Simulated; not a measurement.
# MoP (P-6m2): notebook, part 2 of 2

The steps go on from the part before.

## (4) Relaxation of cell and atoms, PBEsol, target pressure 10 GPa, at which the enthalpy is minimised

Contents of input.yaml:

```yaml
crystal:
  lattice:
    - [3.223, 0.0, 0.0]
    - [-1.6115, 2.7911998764, 0.0]
    - [0.0, 0.0, 3.191]
  atoms:
    - { symbol: Mo, position: [0.0, 0.0, 0.0] }
    - { symbol: P, position: [0.3333333333, 0.6666666667, 0.5] }
hamiltonian:
  xc: pbesol
  pseudopotentials: { kind: paw }
kpoints:
  mp_grid: { grid: [10, 10, 8] }
scf:
  occupations: { method: fermi_dirac, width: 0.05 }
output:
  forces: true
  stress: true
  eigenvalues: true
relax:
  f_tol: 0.01
  max_steps: 40
  cell: { stress_tol: 0.05, p_target: 10.0 }
```

Potentials or basis: built-in PAW.

Launch:

```bash
$ dft run input.yaml --threads 2 --pin off --max-ram 5632MiB --backend cpu --events-out ev --progress --plain --runs-dir out
```

The log of the run:

```text
Warning: RAYON_NUM_THREADS=2 ignored (pool sized by the plan → 2); use --threads N
Engine: dft, aarch64-unknown-linux-gnu
Pseudopotentials: kind: paw
Pseudopotential: Mo, paw, valence charge 14, recommended cutoff 420 eV (normal), Mo.paw
Pseudopotential: P, paw, valence charge 5, recommended cutoff 420 eV (normal), P.paw
Functional definition: PBEsol
  exchange = pbesol_x
  correlation = pbesol_c
Crystal: 2 atoms, lattice volume = 28.706 Å³
Basis set: ecut = 420 eV, 551 PW (Γ), exchange–correlation on 48×48×48 points (8 copies of the dense FFT grid, shifted against one another)
Bands: 14, of which v1, the nominal top of the filled ones, is band 10 counted from 1 (9 counted from 0)
Symmetry: 12 space group operations
Space group: P-6m2 (ITA 187), of the structure as read, at distance tolerance 3.1e-5 Å
k-points: 70 of 800 (time reversal used)
Non-local potential: Mo, projectors of the file, l = 0: 3, l = 1: 2, l = 2: 2, l = 3: 1
Non-local potential: P, projectors of the file, l = 0: 2, l = 1: 2, l = 2: 2
PAW form: soft (Blöchl's): semilocal exchange-correlation on the pseudo side does not see the compensation charge
PAW frozen core: Mo, regenerated for the run's functional, and the local potential with it (the file was generated under x = pbe(κ = 0.804, μ = 0.2195149727645171), c = pbe(β = 0.06672455060314922))
PAW frozen core: P, regenerated for the run's functional, and the local potential with it (the file was generated under x = pbe(κ = 0.804, μ = 0.2195149727645171), c = pbe(β = 0.06672455060314922))
PAW one-centre angular grid: Mo, 590 points (default); XC on 64 Gauss nodes
PAW one-centre angular grid: P, 110 points (default); XC on 64 Gauss nodes
Initial density: superposition of atomic densities (neutral atoms: chi_scale 0, normalization atom), corrected by the library's trained network
[... 106 lines left out ...]
--- Per-component energies (eV) ---
  E_band       = -43.788575
  E_kinetic    = 521.297888
  E_local      = -986.155552  (includes V_loc(G=0)·N_el)
  E_nonlocal   = 178.898246
  E_hartree    = 345.088174
  E_xc         = -247.509592
  E_vxc        = -294.568920  (∫ρ·V_xc dr)
  E_paw        = -3698.513441  (= ΣΔE_a)
  E_vpaw       = -153.436627  (= ΣTr[D̂ρ^β])
  E_aug_tail   = 0.000040  (compensation charges beyond the density's cutoff)
  E_ewald      = -1752.372291
  E_core_change = 0.255395  (= ΣΔE_core)
  E_smearing   = -0.003775  (= −TS)
  E_closure    = -0.000000  (closes the sum)
  Σ components = -5639.014906   (vs F -5639.014906, Δ=0.00e0)
--- Forces (eV/Å), atoms counted from 1 ---
  atom   1  Mo     0.00000000    -0.00000000     0.00000000
  atom   2  P      0.00000000    -0.00000000     0.00000000
  max |Σ_I F_I| component: 1.67e-16 eV/Å
--- Stress (GPa, compression-positive) ---
        9.999872      -0.000000       0.000000
        0.000000       9.999872       0.000000
        0.000000       0.000000       9.999184
  P = ⅓ Tr σ = 9.9996 GPa (99.996 kbar)
--- Band table (eV; the first three rows and the last of 70) ---
  k-point 0: bands = ["-42.7281", "-16.9405", "-16.6814", "-16.6814", "4.0205", "13.7570", "14.8754", "14.8754", "17.6078", "18.6301", "18.6301", "22.7397", "22.7397", "24.0412"]
  k-point 1: bands = ["-42.7244", "-16.9939", "-16.6769", "-16.6769", "4.2920", "13.4631", "14.9981", "14.9981", "17.5264", "18.0102", "18.0102", "23.1779", "23.1779", "24.2340"]
  k-point 2: bands = ["-42.7157", "-17.1208", "-16.6659", "-16.6659", "5.0438", "12.3982", "15.3068", "15.3068", "17.0267", "17.0267", "17.9591", "22.8697", "22.8697", "24.7705"]
  k-point 69: bands = ["-42.6562", "-17.1846", "-16.9736", "-16.8880", "7.2596", "11.1327", "12.3919", "14.9847", "16.7753", "20.0546", "22.0175", "22.1908", "22.9762", "24.1540"]
--- Relaxed structure (5 steps of the walk, 5 accepted, 2 SCFs on fresh bases) ---
  F+E_penalty+E_count = -5639.01490607 eV   max|allowed force component| = 9.252e-18 eV/Å   (the final SCF, on the basis selected at the relaxed cell)
  cell:  # Å, volume = 27.1570 Å³
    - [3.1561736057672087, 8.649615928215657e-33, 0.0]
    - [-1.5780868028836044, 2.7333265213483346, 0.0]
    - [0.0, 0.0, 3.147963496568899]
  atoms:
    - { symbol: Mo, position: [0.0, -3.700743415524894e-17, 0.0] }
    - { symbol: P, position: [0.33333333333333337, 0.6666666666666667, 0.5] }
```

Run time: 10 s. Hardware: 2 threads of Arm Neoverse V2, shared host; peak memory 0.33 GiB.

What came out:

```yaml
Free_energy: -5639.0149 eV
Relaxed_volume: 13.58 Å³/atom
Relaxed_cell: a = 3.156 Å, b = 3.156 Å, c = 3.148 Å, α = 90.00°, β = 90.00°, γ = 120.00°
Space_group_after_relaxing_to_0.05_Å: P-6m2 (No. 187)
Energy_change_on_relaxing_the_enthalpy_is_what_falls: +13.6 meV/atom
Ionic_steps: 7
Pressure_after_relaxing: 10.0 GPa
Band_gap_on_the_k_mesh: none (metal or under the smearing width)
```

The path:
```
step  energy change (eV)  largest force (eV/Å)  volume (Å³)
   1              0.0000                0.0000        28.71
   2              0.0980                0.0000        26.41
   3              0.0232                0.0000        27.22
   4              0.0266                0.0000        27.16
   5              0.0269                0.0000        27.16
   6              0.0271                0.0000        27.16
   7              0.0271                0.0000        27.16
```

Final structure:
```xyz
2
Lattice="3.1562 0.0000 0.0000 -1.5781 2.7333 0.0000 0.0000 0.0000 3.1480" Properties=species:S:1:pos:R:3 pbc="T T T"
Mo    0.0000    0.0000    0.0000
P     0.0000    1.8222    1.5740
```

Caveat: the plane-wave basis is chosen anew once the cell has moved, so the energies of steps on either side of that aren't comparable; the PAW data sets come from PBE, with cores solved anew for the run's functional, which leaves a small shift of forces and pressure.

## (5) Relaxation of cell and atoms, PBEsol, target pressure 20 GPa, at which the enthalpy is minimised

input.yaml, as its differences from that of step 4:

```diff
@@ -22,2 +22,2 @@
   max_steps: 40
-  cell: { stress_tol: 0.05, p_target: 10.0 }
+  cell: { stress_tol: 0.05, p_target: 20.0 }
```

Launch:

```bash
$ dft run input.yaml --threads 2 --pin off --max-ram 5632MiB --backend cpu --events-out ev --progress --plain --runs-dir out
```

Run time: 8.7 s. Hardware: 2 threads of Arm Neoverse V2, shared host; peak memory 0.33 GiB.

The run converged. Its results:

| Quantity | Value |
| --- | --- |
| Free energy | -5638.9313 eV |
| Relaxed volume | 13.13 Å³/atom |
| Relaxed cell | a = 3.113 Å, b = 3.113 Å, c = 3.128 Å, α = 90.00°, β = 90.00°, γ = 120.00° |
| Space group after relaxing (to 0.05 Å) | P-6m2 (No. 187) |
| Energy change on relaxing (the enthalpy is what falls) | +55.4 meV/atom |
| Ionic steps | 6 |
| Pressure after relaxing | 20.0 GPa |
| Band gap on the k mesh | none (metal or under the smearing width) |

The path:
| step | energy change (eV) | largest force (eV/Å) | volume (Å³) |
| --- | --- | --- | --- |
| 1 | 0.0000 | 0.0000 | 28.71 |
| 2 | 0.2438 | 0.0000 | 25.42 |
| 3 | 0.0962 | 0.0000 | 26.38 |
| 4 | 0.1094 | 0.0000 | 26.26 |
| 5 | 0.1103 | 0.0000 | 26.26 |
| 6 | 0.1107 | 0.0000 | 26.26 |

Final structure:
```
Mo P
1.0
     3.11347    0.00000    0.00000
    -1.55673    2.69634    0.00000
     0.00000    0.00000    3.12753
Mo P
1 1
Direct
  0.00000 0.00000 0.00000
  0.33333 0.66667 0.50000
```

Levels at points of the mesh, in eV from the Fermi level:
```csv
k point,band 8,band 9,band 10,band 11,band 12,band 13
"(0.00, 0.00, 0.00)",-3.52,-0.76,0.32,0.32,4.59,4.59
"(0.00, 0.00, -0.50)",-2.86,-1.91,-1.91,1.35,3.18,3.18
"(0.00, -0.50, 0.00)",-4.29,-1.13,-0.52,2.01,2.88,4.93
"(0.00, -0.50, -0.50)",-4.75,-1.13,1.74,2.02,4.00,5.68
```

Caveat: the plane-wave basis is chosen anew once the cell has moved, so the energies of steps on either side of that aren't comparable; the PAW data sets come from PBE, with cores solved anew for the run's functional, which leaves a small shift of forces and pressure.

## (6) Relaxation of cell and atoms, PBEsol, target pressure 30 GPa, at which the enthalpy is minimised

input.yaml, as its differences from that of step 5:

```diff
@@ -19,2 +19,6 @@
   eigenvalues: true
+  write_density: true
+  write_potential: true
+  elf: true
+  volumetric_format: npy
 relax:
@@ -22,2 +26,2 @@
   max_steps: 40
-  cell: { stress_tol: 0.05, p_target: 20.0 }
+  cell: { stress_tol: 0.05, p_target: 30.0 }
```

Potentials or basis: built-in PAW.

Launch:

```bash
$ dft run input.yaml --threads 2 --pin off --max-ram 5632MiB --backend cpu --events-out ev --progress --plain --runs-dir out
```

The log of the run:

```text
Warning: RAYON_NUM_THREADS=2 ignored (pool sized by the plan → 2); use --threads N
[... 7 set-up lines as earlier in the session ...]
Crystal: 2 atoms, lattice volume = 28.706 Å³
Basis set: ecut = 420 eV, 551 PW (Γ), exchange–correlation on 48×48×48 points (8 copies of the dense FFT grid, shifted against one another)
Bands: 14, of which v1, the nominal top of the filled ones, is band 10 counted from 1 (9 counted from 0)
[... 2 set-up lines as earlier in the session ...]
k-points: 70 of 800 (time reversal used)
[... 10 set-up lines as earlier in the session ...]
[... 94 lines left out ...]
  E_vxc        = -296.960877  (∫ρ·V_xc dr)
  E_paw        = -3698.973169  (= ΣΔE_a)
  E_vpaw       = -154.006143  (= ΣTr[D̂ρ^β])
  E_aug_tail   = 0.000032  (compensation charges beyond the density's cutoff)
  E_ewald      = -1790.319695
  E_core_change = 0.255395  (= ΣΔE_core)
  E_smearing   = -0.003488  (= −TS)
  E_closure    = 0.000000  (closes the sum)
  Σ components = -5638.811753   (vs F -5638.811753, Δ=0.00e0)
--- Forces (eV/Å), atoms counted from 1 ---
  atom   1  Mo     0.00000000    -0.00000000     0.00000000
  atom   2  P      0.00000000    -0.00000000     0.00000000
  max |Σ_I F_I| component: 3.70e-16 eV/Å
--- Stress (GPa, compression-positive) ---
       29.991115       0.000000       0.000000
       -0.000000      29.991115       0.000000
        0.000000       0.000000      29.999150
  P = ⅓ Tr σ = 29.9938 GPa (299.938 kbar)
--- Band table (eV; the first three rows and the last of 70) ---
  k-point 0: bands = ["-41.2646", "-15.5209", "-15.1903", "-15.1903", "4.9822", "14.7401", "16.1477", "16.1477", "18.9484", "20.0725", "20.0725", "24.4812", "24.4812", "25.6862"]
  k-point 1: bands = ["-41.2602", "-15.5850", "-15.1849", "-15.1849", "5.2755", "14.4790", "16.2754", "16.2754", "18.8633", "19.4129", "19.4129", "24.9754", "24.9754", "25.8742"]
  k-point 2: bands = ["-41.2495", "-15.7371", "-15.1721", "-15.1721", "6.0847", "13.4804", "16.6015", "16.6015", "18.3606", "18.3606", "19.2760", "24.5926", "24.5926", "26.4111"]
  k-point 69: bands = ["-41.1676", "-15.7949", "-15.5791", "-15.4662", "8.3849", "12.0596", "13.6090", "16.3186", "18.0291", "21.6041", "23.9472", "24.0241", "24.6410", "25.8350"]
--- Relaxed structure (5 steps of the walk, 5 accepted, 1 SCFs on fresh bases) ---
  F+E_penalty+E_count = -5638.81175268 eV   max|allowed force component| = 3.701e-17 eV/Å   (the final SCF, on the basis selected at the relaxed cell)
  cell:  # Å, volume = 25.4853 Å³
    - [3.07620214338112, 0.0, 0.0]
    - [-1.53810107169056, 2.6640692033441904, 0.0]
    - [0.0, 0.0, 3.1097753028435315]
  atoms:
    - { symbol: Mo, position: [0.0, -3.7007434155248937e-17, 0.0] }
    - { symbol: P, position: [0.33333333333333326, 0.6666666666666665, 0.4999999999999999] }
```

v_z.tsv:

```text
# z_ang	v_es[eV]	v_tot[eV]
# format = dft-planar-average/11
# xc	pbesol
# density_cutoff_ev	1680
# datasets	Mo=:simpson_from_first_knot:soft:shift=-753884	P=:simpson_from_first_knot:soft:shift=-560312
# lattice	3.076202143	0.000000000	0.000000000
# lattice	-1.538101072	2.664069203	0.000000000
# lattice	0.000000000	0.000000000	3.109775303
# sites	2
# site	42	0.000000000	-0.000000000	0.000000000
# site	15	0.000000000	1.776046136	1.554887651
0.000000	-5.657486e-1	-1.534008e1
0.129574	1.451806e-2	-1.469866e1
0.259148	1.646149e0	-1.287299e1
0.388722	4.036519e0	-1.014498e1
0.518296	6.767785e0	-6.956941e0
0.647870	9.326118e0	-3.895969e0
0.777444	1.100358e1	-1.762871e0
0.907018	1.122884e1	-1.216465e0
1.036592	1.008728e1	-2.228372e0
1.166166	8.268819e0	-4.083280e0
1.295740	6.559584e0	-5.912112e0
1.425314	5.423041e0	-7.167723e0
1.554888	5.031936e0	-7.608294e0
1.684462	5.423041e0	-7.167723e0
1.814036	6.559584e0	-5.912112e0
1.943610	8.268819e0	-4.083280e0
2.073184	1.008728e1	-2.228372e0
2.202758	1.122884e1	-1.216465e0
2.332331	1.100358e1	-1.762871e0
2.461905	9.326118e0	-3.895969e0
2.591479	6.767785e0	-6.956941e0
2.721053	4.036519e0	-1.014498e1
2.850627	1.646149e0	-1.287299e1
2.980201	1.451806e-2	-1.469866e1
```

Run time: 9.2 s. Hardware: 2 threads of Arm Neoverse V2, shared host; peak memory 0.33 GiB.

Results:

| Item | Value |
| --- | --- |
| Free energy | -5638.8118 eV |
| Relaxed volume | 12.74 Å³/atom |
| Relaxed cell | a = 3.076 Å, b = 3.076 Å, c = 3.110 Å, α = 90.00°, β = 90.00°, γ = 120.00° |
| Space group after relaxing (to 0.05 Å) | P-6m2 (No. 187) |
| Energy change on relaxing (the enthalpy is what falls) | +115.2 meV/atom |
| Ionic steps | 6 |
| Pressure after relaxing | 30.0 GPa |
| Band gap on the k mesh | none (metal or under the smearing width) |

The path:
```
step  energy change (eV)  largest force (eV/Å)  volume (Å³)
   1              0.0000                0.0000        28.71
   2              0.2886                0.0000        25.19
   3              0.2202                0.0000        25.54
   4              0.2286                0.0000        25.49
   5              0.2297                0.0000        25.49
   6              0.2303                0.0000        25.49
```

Final structure:
```yaml
crystal:
  lattice:
    - [3.07620, 0.00000, 0.00000]
    - [-1.53810, 2.66407, 0.00000]
    - [0.00000, 0.00000, 3.10978]
  atoms:
    - { symbol: Mo, position: [0.00000, 0.00000, 0.00000] }
    - { symbol: P, position: [0.33333, 0.66667, 0.50000] }
```

Levels at points of the mesh, in eV from the Fermi level:
```tsv
k point	band 7	band 8	band 9	band 10	band 11	band 12	band 13	band 14
(0.00, 0.00, 0.00)	-3.60	-3.60	-0.80	0.33	0.33	4.74	4.74	5.94
(0.00, 0.00, -0.50)	-2.91	-2.91	-2.00	-2.00	1.32	3.26	3.26	8.27
(0.00, -0.50, 0.00)	-4.62	-4.49	-1.08	-0.57	2.12	3.07	5.00	6.36
(0.00, -0.50, -0.50)	-5.74	-4.86	-1.14	1.86	2.07	4.12	5.92	6.49
```

Caveat: the plane-wave basis is chosen anew once the cell has moved, so the energies of steps on either side of that aren't comparable; the PAW data sets come from PBE, with cores solved anew for the run's functional, which leaves a small shift of forces and pressure.

## (7) The runs side by side

```tsv
cell	target pressure (GPa)	gap on the mesh (eV)	pressure (GPa)
relaxed to 2 GPa	2	none	2.0
relaxed to 5 GPa	5	none	5.0
relaxed to 10 GPa	10	none	10.0
relaxed to 20 GPa	20	none	20.0
relaxed to 30 GPa	30	none	30.0
```

Alike in all rows: task relaxation of cell and atoms; level PBEsol; potentials or basis built-in PAW; no spin polarisation; k mesh 10 × 10 × 8; cutoff (eV) 420; smearing fermi-dirac 0.05 eV.

Caveats: the plane-wave basis is chosen anew once the cell has moved, so the energies of steps on either side of that aren't comparable; the PAW data sets come from PBE, with cores solved anew for the run's functional, which leaves a small shift of forces and pressure.

Absolute energies hang on the potentials; compare differences alone.
